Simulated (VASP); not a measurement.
A run of VASP 6.6.1 is set up as follows.

File INCAR:

```
ALGO = Fast
CSHIFT = 0.05
EDIFF = 1E-7
ENCUT = 520
GGA = PE
ISIF = 2
ISMEAR = 0
LASPH = True
LCHARG = False
LOPTICS = True
LREAL = False
LWAVE = False
NBANDS = 44
NEDOS = 2000
NELM = 60
PREC = Accurate
SIGMA = 0.02
```

Contents of KPOINTS:

```
k-points
0
Gamma
  8 8 8
```

Contents of POSCAR:

```
CaF2
1.0
    0.0000000000      2.7310000000      2.7310000000
    2.7310000000      0.0000000000      2.7310000000
    2.7310000000      2.7310000000      0.0000000000
Ca F
1 2
Direct
    0.0000000000      0.0000000000      0.0000000000
    0.7500000000      0.7500000000      0.7500000000
    0.2500000000      0.2500000000      0.2500000000
```

Potentials or basis: VASP PAW PBE potentials, release 64 (Ca_sv, F).

The run is started by

```sh
$ cat potpaw_PBE.64/Ca_sv/POTCAR potpaw_PBE.64/F/POTCAR > POTCAR
$ mpirun -np 1 vasp_std > vasp.out
```

Question: Estimate the pressure.

Answer: 2.5 GPa.

Question: Estimate the band gap on the k mesh.

Answer: 7.28 eV, indirect (least direct gap 7.53 eV).

Dielectric function (mean over the directions given):
| energy (eV) | real part | imaginary part |
| --- | --- | --- |
| 0.25 | 2.33 | 0.00 |
| 1.25 | 2.34 | 0.00 |
| 2.31 | 2.37 | 0.00 |
| 3.36 | 2.43 | 0.00 |
| 4.36 | 2.51 | 0.00 |
| 5.41 | 2.64 | 0.00 |
| 6.46 | 2.86 | 0.00 |
| 7.52 | 3.35 | 0.37 |
| 8.52 | 3.69 | 0.50 |
| 9.57 | 5.69 | 0.62 |
| 10.62 | 2.18 | 4.34 |
| 11.68 | 0.16 | 4.34 |
| 12.68 | -0.19 | 0.66 |
| 13.73 | 0.71 | 0.12 |
| 14.78 | 1.11 | 0.05 |
| 15.83 | 1.52 | 0.17 |
| 16.84 | 1.29 | 0.93 |
| 17.89 | 1.22 | 0.42 |
| 18.94 | 1.69 | 1.11 |
| 19.99 | 1.44 | 1.24 |

Caveat: spectra need much finer meshes, so this one isn't converged; independent-particle spectra lack excitons. A k mesh can miss the band edges.

Run time: the VASP run behind this (3 atoms in its input) took 63 s (wall time) on one MPI rank of Intel Xeon Platinum 8259CL (Skylake/Cascade Lake). The host was shared, so the time is rough.
